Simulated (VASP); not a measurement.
Here is a VASP 6.6.1 calculation.

Contents of INCAR:

```
PREC     = Accurate       # precision mode
ENCUT    = 500            # plane-wave cutoff, eV
EDIFF    = 1E-7           # SCF threshold, eV
ISMEAR   = -1             # smearing method
SIGMA    = 0.05           # smearing width, eV
LREAL    = False          # projectors in reciprocal space
LASPH    = True           # aspherical terms in the spheres
NELM     = 80             # most SCF steps
ALGO     = Normal         # electronic algorithm
ISIF     = 2              # what is computed and relaxed
LWAVE    = False          # write WAVECAR
LCHARG   = False          # write CHGCAR
GGA      = MK             # functional
LUSE_VDW = True         
AGGAC    = 0.0          
PARAM1   = 0.1234       
PARAM2   = 0.711357     
ZAB_VDW  = -1.8867      
IBRION   = 2              # ionic algorithm
NSW      = 60             # ionic steps
EDIFFG   = -0.005         # ionic threshold
```

File KPOINTS:

```
Automatic mesh
0
Gamma
  9 9 4
```

File POSCAR:

```
TaSe2
1.0
    3.5098476785      0.0000000000      0.0000000000
   -1.7549238393      3.0396172530      0.0000000000
    0.0000000000      0.0000000000      6.5995988500
Ta Se
1 2
Selective dynamics
Direct
   -0.0143100000     -0.0076150000     -0.0007500000  F F F
    0.3086650000      0.6347480000      0.2304080000  T T T
    0.6603170000      0.3345950000      0.7449810000  T T T
```

Potentials or basis: VASP PAW PBE potentials, release 64 (Ta, Se).

Launch:

```bash
$ cat potpaw_PBE.64/Ta/POTCAR potpaw_PBE.64/Se/POTCAR > POTCAR
$ mpirun -np 1 vasp_std > vasp.out
```

Task: Predict the energy gained by relaxing.

Result: 40.8 meV/atom.

Task: Estimate the band gap on the k mesh.

Result: None (metal or under the smearing width).

Final structure:
```
Ta Se
1.0
     3.50985    0.00000    0.00000
    -1.75492    3.03962    0.00000
     0.00000    0.00000    6.59960
Ta Se
1 2
Direct
  0.98569 0.99239 0.99925
  0.31907 0.65895 0.24986
  0.65236 0.32557 0.74871
```

 Spin-orbit coupling is left out, which matters for the levels of Ta.

The rev-vdW-DF2 relaxation behind this (3 atoms in its input) took 12 min of wall time on one MPI rank of Intel Xeon 6975P-C (Granite Rapids). The host was shared, so the time is rough.
